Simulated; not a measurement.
# Zn (P6_3/mmc): notebook

Runs on Zn. Level: LDA. Tasks: single point, equation of state.

Everything below comes from runs of the program. Logs are shortened: lines on timing, memory, paths and dates and some standing lists are left out, and cuts for length are marked.

## Step 1: The structure

The structure is hexagonal, space group P6_3/mmc (No. 194). The conventional cell has a = 2.670 Å, b = 2.670 Å, c = 4.966 Å, α = 90.00°, β = 90.00°, γ = 120.00°. Zn (site symmetry -6m2) is surrounded by 12 Zn at 2.67 to 2.92 Å.

## Step 2: Single point, LDA, 14.41 Å³/atom (volume scaled by 0.94)

Contents of input.yaml:

```yaml
crystal:
  lattice:
    - [2.6154949103, 0.0, 0.0]
    - [-1.3077474551, 2.2650850358, 0.0]
    - [0.0, 0.0, 4.8646246159]
  atoms:
    - { symbol: Zn, position: [0.6666666667, 0.3333333333, 0.75] }
    - { symbol: Zn, position: [0.3333333333, 0.6666666667, 0.25] }
hamiltonian:
  xc: lda
  pseudopotentials: { kind: paw }
kpoints:
  mp_grid: { grid: [11, 11, 6] }
scf:
  occupations: { method: fermi_dirac, width: 0.05 }
output:
  forces: true
  stress: true
  eigenvalues: true
```

Potentials or basis: built-in PAW.

Launch:

```bash
dft run input.yaml --threads 2 --pin off --max-ram 5632MiB --backend cpu --events-out ev --progress --plain --runs-dir out
```

What it wrote:

```text
Warning: RAYON_NUM_THREADS=2 ignored (pool sized by the plan → 2); use --threads N
Engine: dft, x86_64-unknown-linux-gnu
Pseudopotentials: kind: paw
Pseudopotential: Zn, paw, valence charge 12, recommended cutoff 420 eV (normal), Zn.paw
Functional definition: SPW92
  exchange = slater_x
  correlation = pw_c
Crystal: 2 atoms, lattice volume = 28.820 Å³
Basis set: ecut = 420 eV, 563 PW (Γ)
Bands: 16, of which v1, the nominal top of the filled ones, is band 12 counted from 1 (11 counted from 0)
Symmetry: 24 space group operations
Space group: P63/mmc (ITA 194), of the structure as read, at distance tolerance 3.1e-5 Å
k-points: 64 of 726
Non-local potential: Zn, projectors of the file, l = 0: 2, l = 1: 2, l = 2: 3, l = 3: 1
PAW form: soft (Blöchl's): semilocal exchange-correlation on the pseudo side does not see the compensation charge
PAW frozen core: Zn, regenerated for the run's functional, and the local potential with it (the file was generated under x = pbe(κ = 0.804, μ = 0.2195149727645171), c = pbe(β = 0.06672455060314922))
PAW one-centre angular grid: Zn, 590 points (default); XC on 64 Gauss nodes
Initial density: superposition of atomic densities (neutral atoms: chi_scale 0, normalization atom), corrected by the library's trained network
Initial wavefunctions: pseudopotential atomic-orbital guess
Functional: x = slater, c = lda
SCF iter   1: F=—  HF=-6492.472566 eV  |F-HF|=—  |Δ(HF+E_count)|=         —  Δρ=5.95e-3  dr2=3.53e-3  ethr=1.77e-3  ⟨swp⟩=5.3  Hψ=5051  notcnv=0
preconditioner: auto → none  [metal: Δε(μ)=0.072 eV  Ē_g=13.457 eV  σ=0.050 eV  W_gap=0.33  n_scr=4 (ndim 8)  ℏωp=33.9 eV  f_vac=0.000  D(μ)=0.58/eV (n_scr^D=2)  sad-step TF]
SCF iter   2: F=—  HF=-6492.472184 eV  |F-HF|=—  |Δ(HF+E_count)|=   3.82e-4  Δρ=1.66e-3  dr2=4.88e-4  ethr=1.47e-5  ⟨swp⟩=2.0  Hψ=2531  notcnv=0  defer=1
SCF iter   3: F=—  HF=-6492.472027 eV  |F-HF|=—  |Δ(HF+E_count)|=   1.57e-4  Δρ=1.49e-3  dr2=2.20e-4  ethr=2.03e-6  ⟨swp⟩=2.0  Hψ=1709  notcnv=0  defer=1
SCF iter   4: F=—  HF=-6492.472007 eV  |F-HF|=—  |Δ(HF+E_count)|=   1.91e-5  Δρ=5.54e-4  dr2=3.14e-5  ethr=9.17e-7  ⟨swp⟩=1.0  Hψ=1023  notcnv=0  defer=1
SCF iter   5: F=—  HF=-6492.472005 eV  |F-HF|=—  |Δ(HF+E_count)|=   2.13e-6  Δρ=1.17e-4  dr2=1.59e-6  ethr=1.31e-7  ⟨swp⟩=1.0  Hψ=1023  notcnv=0  defer=1
SCF iter   6: F=-6492.472005 eV  HF=-6492.472005 eV  |F-HF|=3.95e-10  |Δ(HF+E_count)|=   2.96e-8  Δρ=1.66e-5  dr2=3.39e-8  ethr=4.17e-10  ⟨swp⟩=3.9  Hψ=4248  notcnv=0
SCF 1 converged in 6 iterations: F = -6492.472005 eV  dr2 = 3.39e-8
SCF converged after 6 iterations
Free energy (F): -6492.472005 eV
Harris-Foulkes:  -6492.472005 eV  (|F-HF|=3.95e-10)
Internal energy: -6492.467398 eV  (E = F + TS)
E sigma→0 (E₀):  -6492.469702 eV
Entropy (-TS):   -0.004607 eV (-2.304 meV/atom)
Fermi energy:    11.321859 eV
--- Per-component energies (eV) ---
  E_band       = 103.061423
  E_kinetic    = 264.020815
  E_local      = -3012.341301  (includes V_loc(G=0)·N_el)
  E_nonlocal   = 1226.045771
  E_hartree    = 1259.716123
  E_xc         = -272.857866
  E_vxc        = -109.248811  (∫ρ·V_xc dr)
  E_paw        = -3505.762966  (= ΣΔE_a)
  E_vpaw       = -784.846747  (= ΣTr[D̂ρ^β])
  E_aug_tail   = -0.000749  (compensation charges beyond the density's cutoff)
  E_ewald      = -2454.401507
  E_core_change = 3.114283  (= ΣΔE_core)
  E_smearing   = -0.004607  (= −TS)
  E_closure    = -0.000000  (closes the sum)
  Σ components = -6492.472005   (vs F -6492.472005, Δ=0.00e0)
--- Forces (eV/Å), atoms counted from 1 ---
  atom   1  Zn     0.00000000     0.00000000    -0.00000000
  atom   2  Zn    -0.00000000    -0.00000000     0.00000000
  max |Σ_I F_I| component: 3.70e-17 eV/Å
--- Stress (GPa, compression-positive) ---
       -4.977299       0.000000       0.000000
        0.000000      -4.977299       0.000000
        0.000000       0.000000      -5.243676
  P = ⅓ Tr σ = -5.0661 GPa (-50.661 kbar)
--- Band table (eV; the first three rows and the last of 64) ---
  k-point 0: bands = ["0.6227", "2.5673", "3.3496", "3.6110", "3.6110", "3.6663", "3.6663", "4.0328", "4.0328", "4.2632", "4.2632", "7.5866", "8.3990", "25.3391", "29.1006", "29.4182"]
  k-point 1: bands = ["0.7960", "2.5434", "3.3532", "3.6089", "3.6089", "3.6582", "3.6582", "4.0541", "4.0541", "4.2523", "4.2523", "5.9498", "10.4195", "22.9118", "29.5909", "29.5909"]
  k-point 2: bands = ["1.2884", "2.4076", "3.3947", "3.6088", "3.6088", "3.6387", "3.6387", "4.1066", "4.1066", "4.2196", "4.2196", "4.4460", "13.1318", "19.4643", "30.0820", "30.0820"]
  k-point 63: bands = ["3.2625", "3.2625", "3.4146", "3.4146", "3.6485", "3.6485", "3.8975", "3.8975", "4.2582", "4.2582", "11.7386", "11.7386", "12.8677", "12.8677", "15.1182", "15.1182"]
```

It took 0.78 s on 2 threads of AMD EPYC 7R43 (Zen 3), shared host; peak memory 0.36 GiB.

What came out:

```
Free energy            : -6492.4720 eV
Pressure               : -5.1 GPa
Band gap on the k mesh : none (metal or under the smearing width)
```

Caveat: the PAW data sets come from PBE, with cores solved anew for the run's functional, which leaves a small shift of forces and pressure.

## Step 3: Single point, LDA, 14.72 Å³/atom (volume scaled by 0.96)

input.yaml, as its differences from that of step 2:

```diff
@@ -2,5 +2,5 @@
   lattice:
-    - [2.6154949103, 0.0, 0.0]
-    - [-1.3077474551, 2.2650850358, 0.0]
-    - [0.0, 0.0, 4.8646246159]
+    - [2.6339144954, 0.0, 0.0]
+    - [-1.3169572477, 2.2810368644, 0.0]
+    - [0.0, 0.0, 4.8988836645]
   atoms:
```

Potentials or basis: built-in PAW.

Launch:

```bash
dft run input.yaml --threads 2 --pin off --max-ram 5632MiB --backend cpu --events-out ev --progress --plain --runs-dir out
```

Wall time 0.81 s (2 threads of AMD EPYC 7R43 (Zen 3), shared host); peak memory 0.35 GiB.

It converged, with:

```yaml
Free_energy: -6492.4496 eV
Pressure: -6.6 GPa
Band_gap_on_the_k_mesh: none (metal or under the smearing width)
```

Caveat: the PAW data sets come from PBE, with cores solved anew for the run's functional, which leaves a small shift of forces and pressure.

## Step 4: Single point, LDA, 15.02 Å³/atom (volume scaled by 0.98)

input.yaml, as its differences from that of step 3:

```diff
@@ -2,5 +2,5 @@
   lattice:
-    - [2.6339144954, 0.0, 0.0]
-    - [-1.3169572477, 2.2810368644, 0.0]
-    - [0.0, 0.0, 4.8988836645]
+    - [2.652079997, 0.0, 0.0]
+    - [-1.3260399985, 2.2967686502, 0.0]
+    - [0.0, 0.0, 4.9326701367]
   atoms:
```

Launch:

```bash
dft run input.yaml --threads 2 --pin off --max-ram 5632MiB --backend cpu --events-out ev --progress --plain --runs-dir out
```

It took 0.8 s on 2 threads of AMD EPYC 7R43 (Zen 3), shared host; peak memory 0.34 GiB.

It converged, with:

| Item | Value |
| --- | --- |
| Free energy | -6492.4217 eV |
| Pressure | -7.9 GPa |
| Band gap on the k mesh | none (metal or under the smearing width) |

Caveat: the PAW data sets come from PBE, with cores solved anew for the run's functional, which leaves a small shift of forces and pressure.

## Step 5: Single point, LDA, 15.33 Å³/atom

input.yaml, as its differences from that of step 4:

```diff
@@ -2,5 +2,5 @@
   lattice:
-    - [2.652079997, 0.0, 0.0]
-    - [-1.3260399985, 2.2967686502, 0.0]
-    - [0.0, 0.0, 4.9326701367]
+    - [2.67, 0.0, 0.0]
+    - [-1.335, 2.3122878281, 0.0]
+    - [0.0, 0.0, 4.966]
   atoms:
@@ -19 +19,5 @@
   eigenvalues: true
+  write_density: true
+  write_potential: true
+  elf: true
+  volumetric_format: npy
```

Launch:

```bash
dft run input.yaml --threads 2 --pin off --max-ram 5632MiB --backend cpu --events-out ev --progress --plain --runs-dir out
```

It took 1.1 s on 2 threads of AMD EPYC 7R43 (Zen 3), shared host; peak memory 0.37 GiB.

It converged, with:

| Property | Result |
| --- | --- |
| Free energy | -6492.3891 eV |
| Pressure | -9.1 GPa |
| Band gap on the k mesh | none (metal or under the smearing width) |

Caveat: the PAW data sets come from PBE, with cores solved anew for the run's functional, which leaves a small shift of forces and pressure.

## Step 6: Single point, LDA, 15.64 Å³/atom (volume scaled by 1.02)

input.yaml, as its differences from that of step 5:

```diff
@@ -2,5 +2,5 @@
   lattice:
-    - [2.67, 0.0, 0.0]
-    - [-1.335, 2.3122878281, 0.0]
-    - [0.0, 0.0, 4.966]
+    - [2.6876826345, 0.0, 0.0]
+    - [-1.3438413173, 2.3276014388, 0.0]
+    - [0.0, 0.0, 4.9988883757]
   atoms:
```

Potentials or basis: built-in PAW.

Launch:

```bash
dft run input.yaml --threads 2 --pin off --max-ram 5632MiB --backend cpu --events-out ev --progress --plain --runs-dir out
```

Run time: 1.2 s. Hardware: 2 threads of AMD EPYC 7R43 (Zen 3), shared host; peak memory 0.37 GiB.

Results (log left out):

* Free energy: -6492.3525 eV
* Pressure: -10.1 GPa
* Band gap on the k mesh: none (metal or under the smearing width)

Caveat: the PAW data sets come from PBE, with cores solved anew for the run's functional, which leaves a small shift of forces and pressure.

## Step 7: Single point, LDA, 15.94 Å³/atom (volume scaled by 1.04)

input.yaml, as its differences from that of step 6:

```diff
@@ -2,5 +2,5 @@
   lattice:
-    - [2.6876826345, 0.0, 0.0]
-    - [-1.3438413173, 2.3276014388, 0.0]
-    - [0.0, 0.0, 4.9988883757]
+    - [2.7051356082, 0.0, 0.0]
+    - [-1.3525678041, 2.3427161574, 0.0]
+    - [0.0, 0.0, 5.0313495994]
   atoms:
```

Launch:

```bash
dft run input.yaml --threads 2 --pin off --max-ram 5632MiB --backend cpu --events-out ev --progress --plain --runs-dir out
```

Run time: 1.2 s. Hardware: 2 threads of AMD EPYC 7R43 (Zen 3), shared host; peak memory 0.35 GiB.

The run converged. Its results:

| Quantity | Value |
| --- | --- |
| Free energy | -6492.3123 eV |
| Pressure | -10.9 GPa |
| Band gap on the k mesh | none (metal or under the smearing width) |

Caveat: the PAW data sets come from PBE, with cores solved anew for the run's functional, which leaves a small shift of forces and pressure.

## Step 8: Single point, LDA, 16.25 Å³/atom (volume scaled by 1.06)

input.yaml, as its differences from that of step 7:

```diff
@@ -2,5 +2,5 @@
   lattice:
-    - [2.7051356082, 0.0, 0.0]
-    - [-1.3525678041, 2.3427161574, 0.0]
-    - [0.0, 0.0, 5.0313495994]
+    - [2.7223662359, 0.0, 0.0]
+    - [-1.3611831179, 2.3576383187, 0.0]
+    - [0.0, 0.0, 5.0633972761]
   atoms:
```

Launch:

```bash
dft run input.yaml --threads 2 --pin off --max-ram 5632MiB --backend cpu --events-out ev --progress --plain --runs-dir out
```

Wall time 1.1 s (2 threads of AMD EPYC 7R43 (Zen 3), shared host); peak memory 0.38 GiB.

The run converged. Its results:

* Free energy: -6492.2691 eV
* Pressure: -11.6 GPa
* Band gap on the k mesh: none (metal or under the smearing width)

Caveat: the PAW data sets come from PBE, with cores solved anew for the run's functional, which leaves a small shift of forces and pressure.

## Step 9: Equation of state, LDA

Potentials or basis: built-in PAW.

This step only gathers the single runs of the series.

Results:

- Equilibrium volume: 13.64 Å³/atom (rough: see the caveat)
- Bulk modulus at fixed shape and positions: 106 GPa (rough)

Energy against volume, from the lowest point:
```tsv
volume (Å³/atom)	energy (meV/atom)
14.410	0.00
14.716	11.19
15.023	25.13
15.330	41.44
15.636	59.78
15.943	79.87
16.249	101.44
```

Caveat: the minimum lies near or beyond the end of the volumes run; the cell was scaled at fixed shape and fractional positions, which overstates the stiffness of a crystal with free parameters, most of all of layers and chains.
